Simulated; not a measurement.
**NaH: a single-point run**

The task is a single-point run on NaH. The structure is shown as the input types it.

Computed with an electronic-structure code (density functional or hybrid calculation with the settings of its input, plane waves (as first typed), unless a step's input says otherwise).

## (1) The system as given

The structure is cubic, space group Fm-3m (No. 225). The conventional cell has a = 4.795 Å, b = 4.795 Å, c = 4.795 Å, α = 90.00°, β = 90.00°, γ = 90.00°. Na (site symmetry m-3m) is surrounded by 6 H at 2.40 Å. H (site symmetry m-3m) has 6 Na at 2.40 Å as nearest neighbours.

As a file:

```
Na H
1.0
     0.00000    2.39751    2.39751
     2.39751    0.00000    2.39751
     2.39751    2.39751    0.00000
Na H
1 1
Cartesian
  0.0000 0.0000 0.0000
  2.3975 2.3975 2.3975
```

## (2) Running it

The input, input.yaml:

```yaml
crystal:
  lattice:
    - [0.0, 2.3975116422, 2.3975116422]
    - [2.3975116422, 0.0, 2.3975116422]
    - [2.3975116422, 2.3975116422, 0.0]
  atoms:
    - { symbol: Na, position: [0.0, 0.0, 0.0] }
    - { symbol: H, position: [0.5, 0.5, 0.5] }
kpoints:
  mp_grid: { grid: [6, 6, 6] }
hamiltonian:
  xc: pbe
scf:
  occupations: { method: fixed }
  n_extra_bands: 4
  max_iter: 89
output:
  forces: true
  stress: true
  eigenvalues: true
basis:
  ecutrho_ratio: 2
```

Command:

```sh
dft run input.yaml --threads 4 --pin off --max-ram 3686MiB --backend cpu --events-out ev --progress --plain --runs-dir out
```

**Question.** How will this run end, and is anything wrong with its input?

This run ends as converged, with warnings (cutoff below recommended). Its log warns: «basis.ecutrho_ratio = 2 (ecutrho = 840 eV) is below the records' recommended 1680 eV»

The suspect setting: basis.ecutrho_ratio is 2. The density grid can't hold the products of the orbitals.

To check: delete basis.ecutrho_ratio (the default then holds).

Of two timed runs behind this (inputs of 2 atoms), the shorter took 0.47 s of wall time and the longer 0.52 s, on 4 threads of Arm Neoverse N1. Of these: PBE single point, 0.47 s. The hosts were shared, so the times are rough. The program was a development build.
